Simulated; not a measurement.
AlPt:

```
Pt Al
1.0
     3.09155    0.00000    0.00000
     0.00000    3.09155    0.00000
     0.00000    0.00000    3.09155
Pt Al
1 1
Cartesian
  1.5458 1.5458 1.5458
  0.0000 0.0000 0.0000
```

Measurements of this composition are mostly on another form, of space group No. 198.

Base run:

* Program: an electronic-structure code
* Functional: BLYP
* Potentials or basis: all-electron LAPW, scalar-relativistic
* Cutoff: 229 eV (chosen from the basis error)
* Basis error allowed: 0.001 eV/atom
* k mesh: 9 × 9 × 9
* Occupations: fermi-dirac, width 0.05 eV
* Spin: no spin polarisation

Its results: pressure 6.9 GPa.

Problem. After a change of settings the same cell gave: pressure -9.8 GPa. Which change was it?
A. functional from BLYP to RPBE
B. functional from BLYP to r2SCAN
C. functional from BLYP to LDA
D. functional from BLYP to revPBE

Solution. C.

LDA binds more tightly than BLYP, so the same cell stands under less pressure.

Cost: 7 timed runs behind this (inputs of 2 atoms) took 13 to 16 s of wall time each (median 13 s), on one thread of Arm Neoverse V1. The hosts were shared with other jobs. The program was a development build.
